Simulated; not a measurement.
## Calculated with an electronic-structure code: Ca₃BN₃, settings compared

The input file (plane waves):

```yaml
crystal:
  lattice:
    - [3.570148, 0.0, 0.0]
    - [0.0, 3.570148, 0.0]
    - [0.0, 0.0, 8.261613]
  atoms:
    - { symbol: "N", position: [0.0, 0.0, 0.3354] }
    - { symbol: "N", position: [0.0, 0.0, 0.6646] }
    - { symbol: Ca, position: [0.5, 0.5, 0.2778] }
    - { symbol: Ca, position: [0.5, 0.5, 0.7222] }
    - { symbol: "N", position: [0.5, 0.5, 0.0] }
    - { symbol: Ca, position: [0.0, 0.0, 0.0] }
    - { symbol: B, position: [0.0, 0.0, 0.5] }
  symmetry: { tolerance: 0.0003 }
kpoints:
  mp_grid: { grid: [5, 5, 2], shift: [0, 0, 0] }
magnetization:
  spin_polarized: false
scf:
  occupations: { method: methfessel_paxton, width: 0.0356 }
hamiltonian:
  pseudopotentials: { kind: paw }
  xc: pbe
basis:
  ecutwfc: 420
output:
  forces: true
  stress: true
  eigenvalues: true
```

Launch command:

```bash
dft run input.yaml --threads 1 --pin off --max-ram 2560MiB --backend cpu --events-out ev --progress --plain --runs-dir out
```

Origin of the cell: a database entry, scaled a little.

Output of this run (shortened):

```
SCF iter   1: F=—  HF=-6765.989388 eV  Δρ=2.38e-3  dr2=3.03e-3  defer=5
SCF iter   2: F=—  HF=-6765.990626 eV  S|Δr|=    0.00e0  Δρ=1.31e-3  dr2=1.19e-3  defer=16
SCF iter   3: F=—  HF=-6765.990812 eV  S|Δr|=    0.00e0  Δρ=6.98e-4  dr2=4.09e-4  defer=5
SCF iter   4: F=—  HF=-6765.990817 eV  S|Δr|=    0.00e0  Δρ=1.29e-4  dr2=1.81e-5  defer=5
SCF iter   5: F=—  HF=-6765.990725 eV  S|Δr|=    0.00e0  Δρ=4.07e-5  dr2=1.31e-6  defer=5
SCF iter   6: F=—  HF=-6765.990725 eV  S|Δr|=    0.00e0  Δρ=1.59e-5  dr2=2.39e-7  defer=5
SCF iter   7: F=-6765.990725 eV  HF=-6765.990725 eV  S|Δr|=    0.00e0  Δρ=2.54e-6  dr2=5.95e-9
SCF 1 converged in 7 iterations: F = -6765.990725 eV  dr2 = 5.95e-9
SCF converged after 7 iterations
Stability not checked: this state was not tested for a lower state beside it, because cold or Methfessel-Paxton smearing, or corrected tetrahedra, fill the levels in a way that the test cannot read (fill_not_monotonic; […]
Free energy (F): -6765.990725 eV
Harris-Foulkes:  -6765.990725 eV  (|F-HF|=2.42e-9)
Internal energy: -6765.990725 eV  (E = F + TS)
E sigma→0 (E₀):  -6765.990725 eV
Fermi energy:    8.750115 eV
--- Per-component energies (eV) ---
  E_band       = -356.376254
  E_kinetic    = 1276.053368
  E_local      = -2671.437456  (includes V_loc(G=0)·N_el)
  E_nonlocal   = 340.600086
  E_hartree    = 867.727861
  E_xc         = -626.811265
  E_vxc        = -784.168997  (∫ρ·V_xc dr)
  E_paw        = -3034.946095  (= ΣΔE_a)
  E_vpaw       = -252.878308  (= ΣTr[D̂ρ^β])
  E_aug_tail   = 0.000258  (compensation charges beyond the density's cutoff)
  E_ewald      = -2917.177482
  E_smearing   = 0.000000  (= −TS)
  Σ components = -6765.990725   (vs F -6765.990725, Δ=0.00e0)
--- Forces (eV/Å), atoms counted from 1 ---
  atom   1  N     -0.000000     0.000000     0.232908
  atom   2  N      0.000000     0.000000    -0.232908
  atom   3  Ca    -0.000000     0.000000    -0.238497
  atom   4  Ca     0.000000     0.000000     0.238497
  atom   5  N     -0.000000    -0.000000    -0.000000
  atom   6  Ca    -0.000000     0.000000     0.000000
  atom   7  B     -0.000000     0.000000     0.000000
  max |Σ_I F_I| component: 2.78e-17 eV/Å
--- Stress (GPa, compression-positive) ---
       -0.718630       0.000000      -0.000000
        0.000000      -0.718630       0.000000
       -0.000000       0.000000      -2.961707
  P = ⅓ Tr σ = -1.4663 GPa (-14.663 kbar)
```

The same input was run again with these changes:

1. `basis.ecutwfc` 420 → "550 eV"; `kpoints.mp_grid.shift` [0, 0, 0] → [0.5, 0.5, 0.5]
2. `scf.occupations.width` 0.0356 → default; `scf.occupations.method` methfessel_paxton → tetrahedron_uncorrected; `scf.mixing.preconditioner` default → ldos; `basis.ecutrho_ratio` default → 8
3. `scf.mixing` default → { algorithm: anderson, beta: 1.5, ndim: 1, preconditioner: none }; `scf.max_iter` default → 60

| run | end | SCF iterations | P (GPa) | max force component (eV/Å) | moment (μB) | ΔE(σ→0) (meV/atom) |
| --- | --- | --- | --- | --- | --- | --- |
| base | converged | 7 | -1.47 | 0.238 | – | 0 |
| 1 | converged | 7 | -1.50 | 0.214 | – | -4.62 |
| 2 | input refused | 0 | – | – | – | – |
| 3 | input refused | 0 | – | – | – | – |

Energies are compared only where functional, datasets, charge and starting cell are the same.

Time of the base run: 2.8 s of wall time on 1 CPU thread(s) of a shared host, from the program's own first density.
